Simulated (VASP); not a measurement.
Runs of VASP 6.6.1 on Si. It takes space group Fd-3m (No. 227, cubic). Conventional cell: a = 5.444 Å, b = 5.444 Å, c = 5.444 Å, α = 90.00°, β = 90.00°, γ = 90.00°. Si (site symmetry -43m) has 4 Si at 2.36 Å as nearest neighbours. 

```csv
task,level,potentials or basis,cell,k mesh,cutoff (eV),smearing,ions in elastic constants,gap on the mesh (eV),pressure (GPa),relaxed volume (Å³/atom)
band structure,PBE,"VASP PAW PBE potentials, release 64 (Si_GW)",as given,8 × 8 × 8,600,fermi-dirac 0.05 eV,-,0.63,-,-
relaxation of cell and atoms,PBE+D3(BJ),"VASP PAW PBE potentials, release 64 (Si)",relaxed,8 × 8 × 8,600,fermi-dirac 0.05 eV,-,0.61,0.0,19.90
relaxation of cell and atoms,RPBE+D3(BJ),"VASP PAW PBE potentials, release 64 (Si)",relaxed,8 × 8 × 8,600,fermi-dirac 0.05 eV,-,0.52,0.0,18.53
single point,PBE,"VASP PAW PBE potentials, release 64 (Si)",as given,8 × 8 × 8,520,gaussian 0.028 eV,-,0.63,(b),-
relaxation of cell and atoms,PBEsol+D4,"VASP PAW PBE potentials, release 64 (Si)",relaxed,8 × 8 × 8,600,fermi-dirac 0.05 eV,-,0.48,0.0,(a)
relaxation of cell and atoms,PBEsol+D3,"VASP PAW PBE potentials, release 64 (Si)",relaxed,8 × 8 × 8,600,fermi-dirac 0.05 eV,-,0.50,0.0,(c)
```

Alike in all rows: no spin polarisation.

Task: Estimate the missing entries.

Result: (a) 19.79; (b) 1.3; (c) 19.94.

Caveats: the PAW data sets were made with another functional, which shifts forces and pressure a little (some runs).

A k mesh can miss the band edges.

Wall-clock times with 2 atoms in the input: PBEsol+D4 cell relaxation, 14 s; PBE single point, 15 s; RPBE+D3(BJ) cell relaxation, 18 s; PBE band structure, 19 s; PBE+D3(BJ) cell relaxation, 22 s; PBEsol+D3 cell relaxation, 26 s. They ran on one MPI rank of Intel Xeon 6975P-C (Granite Rapids) or Intel Xeon Platinum 8488C (Sapphire Rapids). The times give a sense of scale, and aren't a controlled comparison. The hosts were shared with other jobs.
